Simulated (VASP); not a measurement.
**TiS2 under changes of volume**

One of the cells (19.522 Å³/atom); the others are scaled copies at fixed shape and fractional positions:

```
Ti S
1.0
     3.43460    0.00000    0.00000
    -1.71730    2.97445    0.00000
     0.00000    0.00000    5.73272
Ti S
1 2
Direct
  0.00000 0.00000 0.00000
  0.66667 0.33333 0.75000
  0.33333 0.66667 0.25000
```

- Program: VASP 6.6.1
- Functional: PBE
- Potentials or basis: VASP PAW PBE potentials, release 64 (Ti_sv, S)
- Cutoff: 520 eV
- k mesh: 9 × 9 × 5
- Occupations: fermi-dirac, width 0.05 eV
- Spin: no spin polarisation

| volume (Å³/atom) | energy over the lowest point (meV/atom) | pressure (GPa) | largest force (eV/Å) |
| --- | --- | --- | --- |
| 17.991 | ? | ? | ? |
| 18.374 | 10.56 | 4.6 | 0.345 |
| 18.756 | 2.08 | 2.4 | 0.100 |
| 19.522 | 0.00 | -1.5 | 0.339 |
| 19.905 | 5.47 | -3.2 | 0.535 |
| 20.287 | 14.74 | -4.7 | 0.716 |

Problem. What does the run at 17.991 Å³/atom give?

Solution. Energy over the lowest point 24.68 meV/atom; pressure 7.1 GPa; largest force 0.608 eV/Å.

Worked out: A Birch-Murnaghan fit of order 3 (a polynomial in V^(-2/3)) to the other rows has its minimum at 19.22 Å³/atom with B0 = V·E''(V) = 95 GPa and B' = 4.0 at fixed shape and positions, which overstates the stiffness. It gives 24.73 meV/atom at 17.991 Å³/atom, against the run's 24.68, and -dE/dV = 7.2 GPa, against 7.1.

Energies are extrapolated to zero smearing.

Caveats: this functional lacks dispersion, which binds the layers, so the pressure and a relaxed spacing across them are unreliable (some runs).

Run times: 6 timed runs behind this (PBE equation of state; inputs of 3 atoms) took 49 to 67 s of wall time each (median 54 s), on one MPI rank of Intel Xeon Platinum 8488C (Sapphire Rapids). Launch command: `mpirun -np 1 vasp_std > vasp.out`. The hosts were shared with other jobs.
